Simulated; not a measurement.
# MnNi3 (Pm-3m): further runs

Runs on MnNi3. Level: PBE. Tasks: relaxation of cell and atoms.

Program: an electronic-structure code. These are calculated values, not measurements. Logs are shortened: lines on timing, memory, paths and dates and some standing lists are left out, and cuts for length are marked.

## Step 1: The structure

It takes space group Pm-3m (No. 221, cubic). The conventional cell has a = 3.593 Å, b = 3.593 Å, c = 3.593 Å, α = 90.00°, β = 90.00°, γ = 90.00°. Ni (site symmetry 4/mmm) is surrounded by 8 Ni at 2.54 Å and 4 Mn at 2.54 Å. Mn (site symmetry m-3m) has 12 Ni at 2.54 Å as nearest neighbours.

## Step 2: Relaxation of cell and atoms, PBE, collinear spin, ferromagnetic start, target pressure 10 GPa, at which the enthalpy is minimised

File input.yaml:

```yaml
crystal:
  lattice:
    - [3.593, 0.0, 0.0]
    - [0.0, 3.593, 0.0]
    - [0.0, 0.0, 3.593]
  atoms:
    - { symbol: Ni, position: [0.5, 0.5, 0.0], spin: 1.0 }
    - { symbol: Ni, position: [0.5, 0.0, 0.5], spin: 1.0 }
    - { symbol: Ni, position: [0.0, 0.5, 0.5], spin: 1.0 }
    - { symbol: Mn, position: [0.0, 0.0, 0.0], spin: 4.0 }
hamiltonian:
  xc: pbe
  pseudopotentials: { kind: paw }
magnetization:
  spin_polarized: true
kpoints:
  mp_grid: { grid: [7, 7, 7] }
scf:
  occupations: { method: fermi_dirac, width: 0.05 }
output:
  forces: true
  stress: true
  eigenvalues: true
relax:
  f_tol: 0.01
  max_steps: 40
  cell: { stress_tol: 0.05, p_target: 10.0 }
```

Potentials or basis: built-in PAW.

Launch:

```sh
$ dft run input.yaml --threads 2 --pin off --max-ram 5632MiB --backend cpu --events-out ev --progress --plain --runs-dir out
```

Output:

```text
Warning: RAYON_NUM_THREADS=2 ignored (pool sized by the plan → 2); use --threads N
Engine: dft, aarch64-unknown-linux-gnu
Pseudopotentials: kind: paw
Pseudopotential: Ni, paw, valence charge 18, recommended cutoff 420 eV (normal), Ni.paw
Pseudopotential: Mn, paw, valence charge 15, recommended cutoff 420 eV (normal), Mn.paw
Functional definition: PBE
  parameter kappa = 0.804
  parameter beta = 0.06672455060314922
  exchange = pbe_x(kappa = kappa, mu = beta*pi^2/3)
  correlation = pbe_c(beta = beta)
Crystal: 4 atoms, lattice volume = 46.384 Å³
Basis set: ecut = 420 eV, 925 PW (Γ), exchange–correlation on 50×50×50 points (8 copies of the dense FFT grid, shifted against one another)
Bands: 46, of which v1, the nominal top of the filled ones, is band 35 counted from 1 (34 counted from 0)
Symmetry: 48 space group operations
Space group: Pm-3m (ITA 221), of the structure as read, at distance tolerance 3.6e-5 Å
Magnetic group: BNS 221.92 (UNI 1594), of the structure as read, at distance tolerance 3.6e-5 Å
k-points: 20 of 343
Non-local potential: Ni, projectors of the file, l = 0: 3, l = 1: 2, l = 2: 3, l = 3: 1
Non-local potential: Mn, projectors of the file, l = 0: 3, l = 1: 2, l = 2: 3, l = 3: 1
PAW form: soft (Blöchl's): semilocal exchange-correlation on the pseudo side does not see the compensation charge
PAW one-centre angular grid: Ni, 590 points (default); XC on 64 Gauss nodes
PAW one-centre angular grid: Mn, 590 points (default); XC on 64 Gauss nodes
Initial density: superposition of atomic densities (chi_scale 0.1, normalization cell)
Starting moments: Σ|m| = 7 μB on 4 of 4 sites
Initial wavefunctions: pseudopotential atomic-orbital guess
Functional: x = pbe(κ = 0.804, μ = 0.2195149727645171), c = pbe(β = 0.06672455060314922)
iter 1 solved again at ethr=2.99e-3 eV; its pass at ethr=3.10e-3 eV (dr2=2.06e0 eV) is discarded
SCF iter   1: F=—  HF=-21415.706681 eV  |F-HF|=—  |Δ(HF+E_count)|=         —  Δρ=5.11e-2 (↑4.94e-2 ↓5.11e-2)  dr2=2.06e0  dr2_m=3.30e-1  M=5.868 μB ∫|m|=6.133 μB  β_m=0.30  ethr=2.99e-3  ⟨swp⟩=1.4  Hψ=8298  notcnv=0
Mixer restart at iter 1: flushing history
preconditioner: auto → Kerker (q_TF=auto, 2.915 Å⁻¹)  [metal: Δε(μ)=0.021 eV  Ē_g=8.819 eV  σ=0.050 eV  W_gap=0.10  n_scr=18 (ndim 8)  ℏωp=33.2 eV  f_vac=0.000  D(μ)=4.89/eV (n_scr^D=80)]
spin=Collinear: Kerker preconditioning applied to the charge; magnetization (m = ρ↑ − ρ↓) channel mixes plain (no charge-response kernel on spin).
SCF iter   2: F=—  HF=-21415.409118 eV  |F-HF|=—  |Δ(HF+E_count)|=   2.98e-1  Δρ=2.42e-2 (↑2.22e-2 ↓2.42e-2)  dr2=2.71e-1  dr2_m=1.17e-1  M=5.728 μB ∫|m|=6.056 μB  β_m=0.33  ethr=2.99e-3  ⟨swp⟩=2.2  Hψ=2817  notcnv=0
SCF iter   3: F=—  HF=-21415.897483 eV  |F-HF|=—  |Δ(HF+E_count)|=         —  Δρ=5.23e-2 (↑5.23e-2 ↓2.98e-2)  dr2=7.72e-1  dr2_m=5.15e-1  M=5.075 μB ∫|m|=5.440 μB  β_m=1.00  ethr=3.93e-4  ⟨swp⟩=3.2  Hψ=3186  notcnv=0  defer=149
Mixer restart at iter 3: flushing history
SCF iter   4: F=—  HF=-21419.201518 eV  |F-HF|=—  |Δ(HF+E_count)|=    3.30e0  Δρ=1.03e-1 (↑8.17e-2 ↓1.03e-1)  dr2=6.95e0  dr2_m=8.09e-1  M=5.095 μB ∫|m|=5.535 μB  β_m=0.33  ethr=7.25e-5  ⟨swp⟩=3.5  Hψ=4598  notcnv=0  defer=149
SCF iter   5: F=—  HF=-21418.283671 eV  |F-HF|=—  |Δ(HF+E_count)|=   9.18e-1  Δρ=2.60e-2 (↑2.60e-2 ↓1.90e-2)  dr2=2.91e-1  dr2_m=1.30e-1  M=4.996 μB ∫|m|=5.479 μB  β_m=0.36  ethr=7.25e-5  ⟨swp⟩=3.7  Hψ=5125  notcnv=0  defer=152
SCF iter   6: F=—  HF=-21418.379831 eV  |F-HF|=—  |Δ(HF+E_count)|=   9.62e-2  Δρ=2.18e-2 (↑9.93e-3 ↓2.18e-2)  dr2=2.39e-1  dr2_m=5.28e-2  M=4.911 μB ∫|m|=5.387 μB  β_m=0.47  ethr=7.25e-5  ⟨swp⟩=2.8  Hψ=3485  notcnv=0  defer=152
SCF iter   7: F=—  HF=-21418.444065 eV  |F-HF|=—  |Δ(HF+E_count)|=   6.42e-2  Δρ=8.75e-3 (↑5.01e-3 ↓8.75e-3)  dr2=5.45e-2  dr2_m=7.88e-3  M=4.893 μB ∫|m|=5.370 μB  β_m=0.56  ethr=7.25e-5  ⟨swp⟩=2.0  Hψ=2891  notcnv=0  defer=152
SCF iter   8: F=—  HF=-21418.440455 eV  |F-HF|=—  |Δ(HF+E_count)|=   3.61e-3  Δρ=2.93e-3 (↑2.75e-3 ↓2.93e-3)  dr2=3.46e-3  dr2_m=7.50e-4  M=4.873 μB ∫|m|=5.350 μB  β_m=0.78  ethr=7.25e-5  ⟨swp⟩=2.1  Hψ=2942  notcnv=0  defer=152
SCF iter   9: F=—  HF=-21418.443984 eV  |F-HF|=—  |Δ(HF+E_count)|=   3.53e-3  Δρ=7.23e-4 (↑7.23e-4 ↓5.61e-4)  dr2=5.55e-4  dr2_m=2.43e-5  M=4.887 μB ∫|m|=5.364 μB  β_m=0.81  ethr=5.01e-6  ⟨swp⟩=2.2  Hψ=3121  notcnv=0  defer=152
SCF iter  10: F=—  HF=-21418.444020 eV  |F-HF|=—  |Δ(HF+E_count)|=   3.59e-5  Δρ=3.14e-4 (↑3.14e-4 ↓1.86e-4)  dr2=1.09e-4  dr2_m=2.35e-6  M=4.885 μB ∫|m|=5.362 μB  β_m=0.90  ethr=8.05e-7  ⟨swp⟩=2.0  Hψ=2486  notcnv=0  defer=152
SCF iter  11: F=—  HF=-21418.444015 eV  |F-HF|=—  |Δ(HF+E_count)|=   5.13e-6  Δρ=1.47e-4 (↑1.47e-4 ↓1.20e-4)  dr2=1.47e-5  dr2_m=3.08e-6  M=4.881 μB ∫|m|=5.358 μB  β_m=0.95  ethr=1.59e-7  ⟨swp⟩=2.1  Hψ=2679  notcnv=0  defer=152
SCF iter  12: F=—  HF=-21418.444019 eV  |F-HF|=—  |Δ(HF+E_count)|=   3.67e-6  Δρ=7.04e-5 (↑3.16e-5 ↓7.04e-5)  dr2=3.43e-6  dr2_m=2.14e-7  M=4.882 μB ∫|m|=5.359 μB  β_m=0.98  ethr=2.13e-8  ⟨swp⟩=1.9  Hψ=2387  notcnv=0  defer=152
[... 74 lines left out ...]
basis re-selected at this cell: Δ(F+E_penalty+E_count) = +1.732e-3 eV, ΔP = +0.053 GPa vs the last step (what re-selecting the basis moved, of the pressure what is left beyond the Pulay correction that the steps carried, after the strain that the cell walked since its last selection, with what the two solves' SCF thresholds leave and, on support functions, any second-order correction that the steps lacked; it is no measure of the basis error at this ecutwfc). The dense FFT grid was sized anew with the basis: this SCF ran on 24×24×24 points, the steps before it on 25×25×25, so part of this shift can come from that change (see relax.cell in the input reference). This SCF's stress stands 5.29e-3 GPa from its target on what of the cell is left free (relax.cell.stress_tol is 5.00e-2 GPa) and its largest allowed force component is 1.43e-29 eV/Å (relax.f_tol is 1.00e-2 eV/Å): within both
SCF converged after 12 iterations
Magnetization: 4.6094 μB (36.8047 up, 32.1953 down)
Absolute magnetization: 5.0206 μB (∫|ρ↑−ρ↓|, with the PAW one-centre terms)
Spin contamination: 0.1490 ħ² per cell (⟨S²⟩ above its minimum at these occupations)
Per-site moments (μB) at R_I (Å): [(0.5419293893389316, 1.0225449864929694), (0.5419293893389308, 1.0225449864929694), (0.541929389338932, 1.0225449864929694), (3.0119575554694036, 1.0225449864929694)]
Free energy (F): -21418.392195 eV
Harris-Foulkes:  -21418.392195 eV  (|F-HF|=1.46e-11)
Internal energy: -21418.360742 eV  (E = F + TS)
E sigma→0 (E₀):  -21418.376469 eV
Entropy (-TS):   -0.031453 eV (-7.863 meV/atom)
Fermi energy:    18.924827 eV
--- Per-component energies (eV) ---
  E_band       = -990.150763
  E_kinetic    = 1154.936421
  E_local      = -11901.900461  (includes V_loc(G=0)·N_el)
  E_nonlocal   = 2146.769642
  E_hartree    = 4978.650827
  E_xc         = -370.513069
  E_vxc        = -476.844248  (∫ρ·V_xc dr)
  E_paw        = -6187.443532  (= ΣΔE_a)
  E_vpaw       = -1870.415216  (= ΣTr[D̂ρ^β])
  E_aug_tail   = 0.001625  (compensation charges beyond the density's cutoff)
  E_ewald      = -11238.862196
  E_smearing   = -0.031453  (= −TS)
  E_closure    = -0.000000  (closes the sum)
  Σ components = -21418.392195   (vs F -21418.392195, Δ=0.00e0)
--- Forces (eV/Å), atoms counted from 1 ---
  atom   1  Ni    -0.00000000     0.00000000     0.00000000
  atom   2  Ni    -0.00000000     0.00000000     0.00000000
  atom   3  Ni    -0.00000000     0.00000000    -0.00000000
  atom   4  Mn    -0.00000000    -0.00000000     0.00000000
  max |Σ_I F_I| component: 3.63e-29 eV/Å
--- Stress (GPa, compression-positive) ---
       10.005289      -0.000000      -0.000000
       -0.000000      10.005289      -0.000000
       -0.000000      -0.000000      10.005289
  P = ⅓ Tr σ = 10.0053 GPa (100.053 kbar)
--- Band table (eV; the first three rows and the last of 40) ---
  k-point 0 ↑: bands = ["-84.6578", "-84.6227", "-84.6227", "-61.5808", "-45.0994", "-45.0994", "-45.0994", "-45.0163", "-45.0163", "-45.0163", "-44.9421", "-44.9421", "-44.9421", "-30.3259", "-30.3259", "-30.3259", "9.8117", "13.7706", "13.7706", "14.3395", "14.5550", "14.5550", "14.5550", "16.5561", "16.5561", "16.5561", "17.7728", "17.7728", "18.3032", "18.5072", "18.5072", "18.5072", "18.7506", "18.7506", "19.1567", "19.1567", "19.1567", "21.4162", "21.4162", "21.4162", "28.5425", "28.5425", "29.0340", "33.3213", "33.3213", "33.3213"]
  k-point 1 ↑: bands = ["-84.6563", "-84.6242", "-84.6226", "-61.5808", "-45.0951", "-45.0951", "-45.0923", "-45.0175", "-45.0175", "-45.0166", "-44.9497", "-44.9452", "-44.9452", "-30.3281", "-30.3261", "-30.3261", "10.0837", "13.8509", "13.9148", "14.4415", "14.6456", "14.6573", "14.6573", "16.4477", "16.6395", "16.6395", "17.6727", "17.8110", "18.0740", "18.0740", "18.2068", "18.5075", "18.6171", "18.6691", "18.7874", "18.7874", "19.1554", "20.2666", "22.2814", "22.2814", "28.5979", "28.8582", "30.3315", "32.4955", "32.4955", "32.5619"]
  k-point 2 ↑: bands = ["-84.6521", "-84.6283", "-84.6226", "-61.5807", "-45.0839", "-45.0839", "-45.0726", "-45.0214", "-45.0214", "-45.0173", "-44.9704", "-44.9524", "-44.9524", "-30.3330", "-30.3265", "-30.3265", "10.8704", "13.8794", "14.2843", "14.7394", "14.9034", "14.9654", "14.9654", "16.1495", "16.8829", "16.8829", "17.1237", "17.1237", "17.4047", "17.9116", "17.9207", "18.1856", "18.3057", "18.3057", "18.4719", "18.4909", "18.5080", "19.1527", "23.9606", "23.9606", "28.7906", "28.9628", "30.3620", "30.3620", "31.1783", "32.2685"]
  k-point 19 ↓: bands = ["-83.9138", "-83.9120", "-83.9120", "-58.1987", "-44.4123", "-44.4106", "-44.4106", "-44.3961", "-44.2820", "-44.2820", "-44.2809", "-44.2055", "-44.2055", "-27.0241", "-27.0236", "-27.0236", "14.3480", "14.5873", "14.5873", "14.7429", "17.0292", "17.0292", "17.1133", "17.1708", "17.3670", "17.3670", "17.5997", "17.5997", "17.9155", "18.1682", "18.1682", "18.5329", "19.1324", "19.6285", "19.6285", "20.4839", "20.4839", "21.0269", "21.4063", "21.4063", "26.1961", "26.1961", "26.5258", "27.4121", "39.6513", "39.6513"]
--- Relaxed structure (4 steps of the walk, 4 accepted, 1 SCFs on fresh bases) ---
  F+E_penalty+E_count = -21418.39219545 eV   max|allowed force component| = 1.427e-29 eV/Å   (the final SCF, on the basis selected at the relaxed cell)
  cell:  # Å, volume = 43.0844 Å³
    - [3.5056896679635647, -3.851859888774471e-34, -3.851859888774472e-34]
    - [-8.345696425678021e-34, 3.5056896679635647, 0.0]
    - [-4.49383653690355e-34, 0.0, 3.5056896679635647]
  atoms:
    - { symbol: Ni, position: [0.5, 0.5, 5.583570902985866e-37] }
    - { symbol: Ni, position: [0.5, -1.6750712708612918e-36, 0.5] }
    - { symbol: Ni, position: [1.8984141069808804e-35, 0.5, 0.5] }
    - { symbol: Mn, position: [-7.816999264008642e-36, 1.6750712708594673e-36, 5.583570902813223e-37] }
```

It took 23 s on 2 threads of Arm Neoverse V1, shared host; peak memory 0.38 GiB.

What came out:

```yaml
Free_energy: -21418.3922 eV
Relaxed_volume: 10.77 Å³/atom
Relaxed_cell: a = 3.506 Å, b = 3.506 Å, c = 3.506 Å, α = 90.00°, β = 90.00°, γ = 90.00°
Space_group_after_relaxing_to_0.05_Å: Pm-3m (No. 221)
Energy_change_on_relaxing_the_enthalpy_is_what_falls: +13.0 meV/atom
Ionic_steps: 5
Pressure_after_relaxing: 10.0 GPa
Band_gap_on_the_k_mesh: none (metal or under the smearing width)
Net_moment: 4.61 μB per cell
Absolute_moment: 5.02 μB per cell
Site_moments: Ni +0.54; Mn +3.01 μB
```

Step by step:
```
step  energy change (eV)  largest force (eV/Å)  volume (Å³)
   1              0.0000                0.0000        46.38
   2             -0.0020                0.0000        44.29
   3              0.0616                0.0000        42.91
   4              0.0501                0.0000        43.08
   5              0.0518                0.0000        43.08
```

Final structure:
```
Ni Mn
1.0
     3.50569    0.00000    0.00000
     0.00000    3.50569    0.00000
     0.00000    0.00000    3.50569
Ni Mn
3 1
Direct
  0.50000 0.50000 0.00000
  0.50000 0.00000 0.50000
  0.00000 0.50000 0.50000
  0.00000 0.00000 0.00000
```

Caveat: the plane-wave basis is chosen anew once the cell has moved, so the energies of steps on either side of that aren't comparable.

[end of part 1 of 2]
